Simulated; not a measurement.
The calculation used an electronic-structure code, DFT PBE, scalar-relativistic, plane waves, PAW. All cells share a 420 eV cutoff and Γ-centred k meshes spaced at most 0.3 Å⁻¹ (0.19 for metals, 2π included).

These are static lattice energies at zero pressure. Larger cells and other orderings weren't all tried, so the list isn't exhaustive. For metals, differences of a few meV/atom aren't resolved. No run is spin-polarised.

5 distinct structures were compared, and only named types are asked about.

Problem. Which is lower for BPd2, the cadmium chloride or the rutile structure, and by how much?

Solution. The rutile structure, by 47 meV/atom. It takes 13.2 Å³/atom against 13.0.

Problem. Which is lower for BPd2, the cadmium chloride or the CaCl2 structure, and by how much?

Solution. The CaCl2 structure, by 69 meV/atom. It takes 12.9 Å³/atom against 13.0.

Problem. Which is lower for BPd2, the fluorite or the CaCl2 structure, and by how much?

Solution. The CaCl2 structure, by 133 meV/atom. It takes 12.9 Å³/atom against 12.8.

Cost: 8 of the runs behind this (PBE cell relaxation) took 4.3 s to 3.2 min of wall time each (median 43 s), on 1 to 2 threads of various Arm Neoverse and Intel Xeon processors (where recorded). Some hosts were shared with other jobs. The program was a development build.
